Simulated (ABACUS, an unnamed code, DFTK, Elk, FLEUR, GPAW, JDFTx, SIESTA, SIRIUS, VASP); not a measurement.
KBr: 11 runs at one level of theory

```
CELL_PARAMETERS angstrom
0.00000 3.30000 3.30000
3.30000 0.00000 3.30000
3.30000 3.30000 0.00000
ATOMIC_POSITIONS crystal
Br 0.50000 0.50000 0.50000
K 0.00000 0.00000 0.00000
```

Alike in all runs: task equation of state; functional PBEsol; k mesh 7 × 7 × 7; occupations fermi-dirac, width 0.05 eV; no spin polarisation; no spin-orbit coupling.

```json
{"program and potentials": "SIESTA, files PseudoDojo sr-pbesol-0.4.1-standard, DZP (energy shift 0.003 Ry; two zetas on semicore shells; d shell added on K)", "plane-wave cutoff (eV)": "-", "notes": "atomic basis", "equilibrium volume (Å³/atom)": "35.21", "bulk modulus (GPa)": "15.4"}
{"program and potentials": "SIRIUS, all-electron FP-LAPW, apw+lo standard", "plane-wave cutoff (eV)": "-", "notes": "-", "equilibrium volume (Å³/atom)": "35.12", "bulk modulus (GPa)": "15.2"}
{"program and potentials": "Elk, all-electron APW+lo, large basis", "plane-wave cutoff (eV)": "-", "notes": "-", "equilibrium volume (Å³/atom)": "35.13", "bulk modulus (GPa)": "15.4"}
{"program and potentials": "FLEUR, all-electron, FLAPW", "plane-wave cutoff (eV)": "-", "notes": "-", "equilibrium volume (Å³/atom)": "35.13", "bulk modulus (GPa)": "15.4"}
{"program and potentials": "SIRIUS, PseudoDojo 0.4.1 PBEsol standard (scalar relativistic)", "plane-wave cutoff (eV)": "1030", "notes": "-", "equilibrium volume (Å³/atom)": "35.11", "bulk modulus (GPa)": "15.4"}
{"program and potentials": "DFTK, PseudoDojo SR PBEsol 0.4.1 standard (PBEsol)", "plane-wave cutoff (eV)": "1007", "notes": "-", "equilibrium volume (Å³/atom)": "35.11", "bulk modulus (GPa)": "15.4"}
{"program and potentials": "JDFTx, PseudoDojo-SR-PBEsol-0.4.1-standard with smoothed tails", "plane-wave cutoff (eV)": "1007", "notes": "-", "equilibrium volume (Å³/atom)": "35.11", "bulk modulus (GPa)": "15.4"}
{"program and potentials": "ABACUS, PseudoDojo NC SR 0.4.1 PBEsol standard, plane waves", "plane-wave cutoff (eV)": "1007", "notes": "-", "equilibrium volume (Å³/atom)": "35.11", "bulk modulus (GPa)": "15.4"}
{"program and potentials": "unnamed code, all-electron LAPW, scalar-relativistic", "plane-wave cutoff (eV)": "-", "notes": "-", "equilibrium volume (Å³/atom)": "35.12", "bulk modulus (GPa)": "15.4"}
{"program and potentials": "VASP, PBE PAW files Br, K_sv, 520 eV", "plane-wave cutoff (eV)": "520", "notes": "potentials made for PBE", "equilibrium volume (Å³/atom)": "35.28", "bulk modulus (GPa)": "15.4"}
{"program and potentials": "GPAW, PAW data sets generated for this functional", "plane-wave cutoff (eV)": "600", "notes": "-", "equilibrium volume (Å³/atom)": "35.12", "bulk modulus (GPa)": "15.4"}
```

The equilibrium volume spans 35.11 (SIRIUS, PseudoDojo 0.4.1 PBEsol standard (scalar relativistic)) to 35.28 Å³/atom (VASP, PBE PAW files Br, K_sv, 520 eV), with all-electron results at 35.12 to 35.13. The bulk modulus spans 15.2 (SIRIUS, all-electron FP-LAPW, apw+lo standard) to 15.4 GPa (GPAW, PAW data sets generated for this functional), with all-electron results at 15.2 to 15.4. Rows in atomic bases carry the error of their basis and grid, which can be large.

The functional is the same throughout but for its coding, so the spread measures potentials, basis and numerics; runs on potential files found faulty are left out.

Timing (inputs of 2 atoms), wall time: PBEsol equation of state in the unnamed code, 34 s on one thread. Time covers all that its run computed. The hosts were shared, and the unnamed code was a development build.
